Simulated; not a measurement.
Level of theory: DFT PBE, scalar-relativistic, plane waves, PAW. All cells share a 420 eV cutoff and Γ-centred k meshes spaced at most about 0.3 Å⁻¹ (2π included). No spin polarisation.

These are static total energies at zero pressure.

Problem. Order these relaxed structures of SrO by energy, lowest first, with the energy over the lowest of them.
A.

```xyz
4
Lattice="3.5768 0.0000 0.0000 -1.7884 3.0976 0.0000 0.0000 0.0000 6.2430" Properties=species:S:1:pos:R:3 pbc="T T T"
Sr    0.0000    2.0651    1.5607
Sr    1.7884    1.0325    4.6822
O     0.0000    0.0000    0.0000
O     0.0000    0.0000    3.1215
```

B.

```xyz
4
Lattice="1.7695 -6.2077 0.0000 1.7695 6.2077 0.0000 0.0000 0.0000 3.6308" Properties=species:S:1:pos:R:3 pbc="T T T"
Sr    1.7695   -4.3922    2.7231
Sr    1.7695    4.3922    0.9077
O     1.7695   -1.9123    2.7231
O     1.7695    1.9123    0.9077
```

Solution. A (0 meV/atom), B (86 meV/atom). Forms: A anti-nickel arsenide type, P6_3/mmc; B Cmcm. Counting O atoms around Sr (those within 1.25 times the shortest such distance or 1.15 times the sum of covalent radii): A has Sr 6; B has Sr 5. Origin: A, reached from a Materials Project cell; B, invented. The lowest form computed isn't among them: it has the rock salt type, space group Fm-3m (No. 225), 17.5 Å³/atom, is reached from a cell as deposited in COD and lies 90 meV/atom below the best shown.

Cells relaxed within their symmetry can be saddle points. Some types were kept out of the candidates beforehand, so the set may lack a known form.
